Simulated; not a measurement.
# KBr (Fm-3m): a series of runs

One crystal, KBr, is run at these levels: LDA, PBEsol; tasks: band structure.

Program: an electronic-structure code. These are calculated values, not measurements. Logs are shortened: lines on timing, memory, paths and dates and some standing lists are left out, and cuts for length are marked.

### Step 1. The crystal as given

It takes space group Fm-3m (No. 225, cubic). Conventional cell: a = 6.600 Å, b = 6.600 Å, c = 6.600 Å, α = 90.00°, β = 90.00°, γ = 90.00°. Br (site symmetry m-3m) is surrounded by 6 K at 3.30 Å. K (site symmetry m-3m) is surrounded by 6 Br at 3.30 Å.

### Step 2. Band structure, LDA, spin-orbit coupling, no magnetisation

input.yaml reads:

```yaml
crystal:
  lattice:
    - [0.0, 3.3, 3.3]
    - [3.3, 0.0, 3.3]
    - [3.3, 3.3, 0.0]
  atoms:
    - { symbol: Br, position: [0.5, 0.5, 0.5] }
    - { symbol: K, position: [0.0, 0.0, 0.0] }
hamiltonian:
  xc: lda
  pseudopotentials: { kind: paw_fr }
magnetization:
  noncollinear: true
  spin_orbit: true
kpoints:
  mp_grid: { grid: [5, 5, 5] }
  band_path:
    path:
      - [[0.0, 0.0, 0.0], [0.5, 0.0, 0.5], [0.5, 0.25, 0.75], [0.375, 0.375, 0.75], [0.0, 0.0, 0.0], [0.5, 0.5, 0.5], [0.625, 0.25, 0.625], [0.5, 0.25, 0.75], [0.5, 0.5, 0.5], [0.375, 0.375, 0.75]]
      - [[0.625, 0.25, 0.625], [0.5, 0.0, 0.5]]
    npoints: 14
scf:
  occupations: { method: fermi_dirac, width: 0.05 }
  n_extra_bands: 6
output:
  forces: true
  stress: true
  eigenvalues: true
  fatbands: false
  write_density: true
  write_potential: true
  elf: true
  volumetric_format: npy
```

Potentials or basis: built-in PAW.

Run with:

```bash
$ dft run input.yaml --threads 2 --pin off --max-ram 5632MiB --backend cpu --events-out ev --progress --plain --runs-dir out
```

The program printed:

```text
Warning: RAYON_NUM_THREADS=2 ignored (pool sized by the plan → 2); use --threads N
scf.n_extra_bands = 6 over 16 filled bands (N_el = 16.0): the run solves 22 bands
Engine: dft, aarch64-unknown-linux-gnu
Pseudopotentials: kind: paw_fr
Pseudopotential: Br, paw_fr, valence charge 7, recommended cutoff 420 eV (normal), Br.paw#standard-fr
Pseudopotential: K, paw_fr, valence charge 9, recommended cutoff 420 eV (normal), K.paw#standard-fr
Functional definition: SPW92
  exchange = slater_x
  correlation = pw_c
non-collinear run that drives no moment, with spin-orbit: no starting moment large enough to seed its density (crystal.atoms[].spin), no starting occupations that ask for one, no magnetisation constraint and no magnetic field, so the semilocal B_xc is pinned to zero
Crystal: 2 atoms, lattice volume = 71.874 Å³
Basis set: ecut = 420 eV, 1411 PW (Γ)
Bands: 22, of which v1, the nominal top of the filled ones, is band 16 counted from 1 (15 counted from 0)
Symmetry: 48 space group operations + 48 with time reversal
Magnetic group: BNS 225.117 (UNI 1619), of the structure as read, at distance tolerance 4.2e-5 Å
k-points: 10 of 125
Projection manifold: j_resolved (fully-relativistic pseudo-atomic orbitals)
Non-local potential: Br, projectors of the file, l = 0: 2, l = 1: 4, l = 2: 4
Non-local potential: K, projectors of the file, l = 0: 3, l = 1: 4, l = 2: 4
PAW form: soft (Blöchl's): semilocal exchange-correlation on the pseudo side does not see the compensation charge
PAW frozen core: Br, regenerated for the run's functional, and the local potential with it (the file was generated under x = pbe(κ = 0.804, μ = 0.2195149727645171), c = pbe(β = 0.06672455060314922))
PAW frozen core: K, regenerated for the run's functional, and the local potential with it (the file was generated under x = pbe(κ = 0.804, μ = 0.2195149727645171), c = pbe(β = 0.06672455060314922))
PAW one-centre angular grid: Br, 110 points (default); XC on 64 Gauss nodes
PAW one-centre angular grid: K, 110 points (default); XC on 64 Gauss nodes
Initial density: superposition of atomic densities (chi_scale 0.1, normalization cell, long waves kept (reshape's long-wave potential 0.00 eV rms))
Initial wavefunctions: pseudopotential atomic-orbital guess
Functional: x = slater, c = lda
SCF iter   1: F=—  HF=-4194.623881 eV  |F-HF|=—  |Δ(HF+E_count)|=         —  Δρ=3.44e-2  dr2=1.46e0  dr2_m=0.00e0 (ungated)  ethr=3.10e-3  |M|=0.00e0 ∫|m|=0.00e0 μB  |m|>n=0.0e0 m-floor=0.0e0 τ_xc=0.0e0  β_m=0.30  ⟨swp⟩=8.8  Hψ=721  notcnv=0
preconditioner: auto → none  [insulator: Δε(μ)=2.997 eV  Ē_g=14.227 eV  σ=0.050 eV  W_gap=1.00  n_scr=14 (ndim 8)  ℏωp=16.4 eV  f_vac=0.000  D(μ)=0.00/eV (n_scr^D=0)  ε∞_Penn≈2.3]
SCF iter   2: F=—  HF=-4194.077210 eV  |F-HF|=—  |Δ(HF+E_count)|=   5.47e-1  Δρ=1.32e-2  dr2=2.45e-1  dr2_m=0.00e0 (ungated)  ethr=3.10e-3  |M|=0.00e0 ∫|m|=0.00e0 μB  |m|>n=0.0e0 m-floor=0.0e0 τ_xc=0.0e0  β_m=0.39  ⟨swp⟩=3.2  Hψ=269  notcnv=0  defer=20
SCF iter   3: F=—  HF=-4193.967401 eV  |F-HF|=—  |Δ(HF+E_count)|=   1.10e-1  Δρ=3.73e-3  dr2=1.39e-2  dr2_m=0.00e0 (ungated)  ethr=1.53e-3  |M|=0.00e0 ∫|m|=0.00e0 μB  |m|>n=0.0e0 m-floor=0.0e0 τ_xc=0.0e0  β_m=0.53  ⟨swp⟩=3.0  Hψ=218  notcnv=0  defer=20
SCF iter   4: F=—  HF=-4193.964828 eV  |F-HF|=—  |Δ(HF+E_count)|=   2.57e-3  Δρ=1.10e-3  dr2=8.11e-4  dr2_m=0.00e0 (ungated)  ethr=8.67e-5  |M|=0.00e0 ∫|m|=0.00e0 μB  |m|>n=0.0e0 m-floor=0.0e0 τ_xc=0.0e0  β_m=0.62  ⟨swp⟩=3.0  Hψ=197  notcnv=0  defer=20
SCF iter   5: F=—  HF=-4193.964906 eV  |F-HF|=—  |Δ(HF+E_count)|=   7.77e-5  Δρ=8.82e-5  dr2=5.76e-6  dr2_m=0.00e0 (ungated)  ethr=5.07e-6  |M|=0.00e0 ∫|m|=0.00e0 μB  |m|>n=0.0e0 m-floor=0.0e0 τ_xc=0.0e0  β_m=0.77  ⟨swp⟩=2.0  Hψ=170  notcnv=0  defer=20
SCF iter   6: F=—  HF=-4193.964905 eV  |F-HF|=—  |Δ(HF+E_count)|=   6.40e-7  Δρ=8.38e-6  dr2=4.76e-8  dr2_m=0.00e0 (ungated)  ethr=6.25e-10  |M|=0.00e0 ∫|m|=0.00e0 μB  |m|>n=0.0e0 m-floor=0.0e0 τ_xc=0.0e0  β_m=0.89  ⟨swp⟩=16.0  Hψ=1035  notcnv=0
SCF iter   7: F=-4193.964905 eV  HF=-4193.964905 eV  |F-HF|=3.47e-10  |Δ(HF+E_count)|=   8.89e-9  Δρ=7.37e-7  dr2=5.39e-10  dr2_m=0.00e0 (ungated)  ethr=2.97e-10  |M|=0.00e0 ∫|m|=0.00e0 μB  |m|>n=0.0e0 m-floor=0.0e0 τ_xc=0.0e0  ⟨swp⟩=5.1  Hψ=657  notcnv=0
SCF 1 converged in 7 iterations: F = -4193.964905 eV  dr2 = 5.39e-10
NSCF: frozen V_eff on 142 k-points
SCF converged after 7 iterations
Magnetization: |M| = 0.0000 μB,  M = (+0.0000, +0.0000, +0.0000) μB
Absolute magnetization: 0.0000 μB (∫|m|)
  site 0: m = (+0.0000, +0.0000, +0.0000) μB, |m| = 0.0000 μB  (R = 1.36 Å)
  site 1: m = (+0.0000, +0.0000, +0.0000) μB, |m| = 0.0000 μB  (R = 1.36 Å)
Free energy (F): -4193.964905 eV
Harris-Foulkes:  -4193.964905 eV  (|F-HF|=3.47e-10)
Internal energy: -4193.964905 eV  (E = F + TS)
E sigma→0 (E₀):  -4193.964905 eV
Fermi energy:    2.913873 eV
--- Per-component energies (eV) ---
  E_band       = -137.024563
  E_kinetic    = 387.816133
  E_local      = -841.716085  (includes V_loc(G=0)·N_el)
  E_nonlocal   = 87.079050
  E_hartree    = 270.637711
  E_xc         = -394.577908
  E_vxc        = -268.885860  (∫ρ·V_xc dr)
  E_paw        = -2903.682894  (= ΣΔE_a)
  E_vpaw       = -42.593575  (= ΣTr[D̂ρ^β])
  E_aug_tail   = -0.000004  (compensation charges beyond the density's cutoff)
  E_ewald      = -799.985846
  E_core_change = 0.464937  (= ΣΔE_core)
  E_smearing   = -0.000000  (= −TS)
  E_closure    = 0.000000  (closes the sum)
  Σ components = -4193.964905   (vs F -4193.964905, Δ=0.00e0)
--- Forces (eV/Å), atoms counted from 1 ---
  atom   1  Br     0.00000000    -0.00000000     0.00000000
  atom   2  K     -0.00000000     0.00000000    -0.00000000
  max |Σ_I F_I| component: 1.13e-29 eV/Å
--- Stress (GPa, compression-positive) ---
       -1.639203       0.000000      -0.000000
        0.000000      -1.639203       0.000000
        0.000000      -0.000000      -1.639203
  P = ⅓ Tr σ = -1.6392 GPa (-16.392 kbar)
--- Band table (eV; the first three rows and the last of 10) ---
  k-point 0: bands = ["-26.6698", "-26.6698", "-11.5748", "-11.5748", "-10.5268", "-10.5268", "-10.2566", "-10.2566", "-10.2566", "-10.2566", "0.4411", "0.4411", "0.9526", "0.9526", "0.9526", "0.9526", "4.8179", "4.8179", "8.1417", "8.1417", "8.1417", "8.1417"]
  k-point 1: bands = ["-26.6677", "-26.6677", "-11.6336", "-11.6336", "-10.5024", "-10.5024", "-10.2588", "-10.2588", "-10.2009", "-10.2009", "0.1250", "0.1250", "0.6186", "0.6186", "0.8186", "0.8186", "5.7400", "5.7400", "7.9648", "7.9648", "8.6067", "8.6067"]
  k-point 2: bands = ["-26.6642", "-26.6642", "-11.7162", "-11.7162", "-10.4823", "-10.4823", "-10.2624", "-10.2624", "-10.1028", "-10.1028", "-0.4264", "-0.4264", "0.3561", "0.3561", "0.6192", "0.6192", "6.8909", "6.8909", "8.4847", "8.4847", "9.7792", "9.7792"]
  k-point 9: bands = ["-26.6622", "-26.6622", "-11.5892", "-11.5892", "-10.5380", "-10.5380", "-10.3099", "-10.3099", "-10.2042", "-10.2042", "-0.1724", "-0.1724", "0.2756", "0.2756", "0.4646", "0.4646", "7.4646", "7.4646", "8.0306", "8.0306", "8.9008", "8.9008"]
```

It took 14 s on 2 threads of Arm Neoverse V1, shared host; peak memory 0.47 GiB.

What came out:

- Free energy: -4193.9649 eV
- Pressure: -1.6 GPa
- Band gap on the k mesh: 3.87 eV, direct
- Band gap along the path: 3.87 eV, direct

Levels at the corners of the path, in eV from the valence-band top:
```
point  band 13  band 14  band 15  band 16  band 17  band 18  band 19  band 20
    Γ     0.00     0.00     0.00     0.00     3.87     3.87     7.19     7.19
    X    -0.55    -0.55    -0.31    -0.31     5.40     5.40     6.69     6.69
    W    -0.65    -0.65    -0.61    -0.61     6.90     6.90     6.96     6.96
    K    -0.74    -0.74    -0.44    -0.44     6.13     6.13     7.67     7.67
    Γ     0.00     0.00     0.00     0.00     3.87     3.87     7.19     7.19
    L    -0.63    -0.63    -0.37    -0.37     6.08     6.08     7.76     7.76
    U    -0.74    -0.74    -0.44    -0.44     6.13     6.13     7.67     7.67
    W    -0.65    -0.65    -0.61    -0.61     6.90     6.90     6.96     6.96
    L    -0.63    -0.63    -0.37    -0.37     6.08     6.08     7.76     7.76
    K    -0.74    -0.74    -0.44    -0.44     6.13     6.13     7.67     7.67
    U    -0.74    -0.74    -0.44    -0.44     6.13     6.13     7.67     7.67
    X    -0.55    -0.55    -0.31    -0.31     5.40     5.40     6.69     6.69
```

Caveat: the PAW data sets come from PBE, with cores solved anew for the run's functional, which leaves a small shift of forces and pressure. As with any semilocal functional, this LDA gap is likely too small.

### Step 3. Band structure, PBEsol

Edit input.yaml of step 2 so:

```diff
@@ -9,9 +9,6 @@
 hamiltonian:
-  xc: lda
-  pseudopotentials: { kind: paw_fr }
-magnetization:
-  noncollinear: true
-  spin_orbit: true
+  xc: pbesol
+  pseudopotentials: { kind: paw }
 kpoints:
-  mp_grid: { grid: [5, 5, 5] }
+  mp_grid: { grid: [7, 7, 7] }
   band_path:
```

Potentials or basis: built-in PAW.

Run with:

```bash
$ dft run input.yaml --threads 2 --pin off --max-ram 5632MiB --backend cpu --events-out ev --progress --plain --runs-dir out
```

Wall time 2.4 s (2 threads of Arm Neoverse V1, shared host); peak memory 0.33 GiB.

The run converged. Its results:

```yaml
Free_energy: -4255.9825 eV
Pressure: -0.3 GPa
Band_gap_on_the_k_mesh: 4.28 eV, direct
Band_gap_along_the_path: 4.28 eV, direct
```

Levels at the corners of the path, in eV from the valence-band top:
```csv
point,band 4,band 5,band 6,band 7,band 8,band 9,band 10,band 11,band 12,band 13
Γ,-11.15,-11.15,0.00,0.00,0.00,4.28,7.53,7.53,7.53,8.37
X,-11.19,-11.19,-0.83,-0.29,-0.29,5.75,7.10,9.32,9.34,9.61
W,-11.22,-11.07,-0.60,-0.60,-0.55,7.28,7.28,8.18,8.91,10.61
K,-11.18,-11.09,-0.71,-0.66,-0.34,6.48,8.06,8.34,9.09,9.93
Γ,-11.15,-11.15,0.00,0.00,0.00,4.28,7.53,7.53,7.53,8.37
L,-11.16,-10.92,-1.21,-0.34,-0.34,6.44,8.13,9.70,9.70,9.98
U,-11.18,-11.09,-0.71,-0.66,-0.34,6.48,8.06,8.34,9.09,9.93
W,-11.22,-11.07,-0.60,-0.60,-0.55,7.28,7.28,8.18,8.91,10.61
L,-11.16,-10.92,-1.21,-0.34,-0.34,6.44,8.13,9.70,9.70,9.98
K,-11.18,-11.09,-0.71,-0.66,-0.34,6.48,8.06,8.34,9.09,9.93
U,-11.18,-11.09,-0.71,-0.66,-0.34,6.48,8.06,8.34,9.09,9.93
X,-11.19,-11.19,-0.83,-0.29,-0.29,5.75,7.10,9.32,9.34,9.61
```

Caveat: the PAW data sets come from PBE, with cores solved anew for the run's functional, which leaves a small shift of forces and pressure.
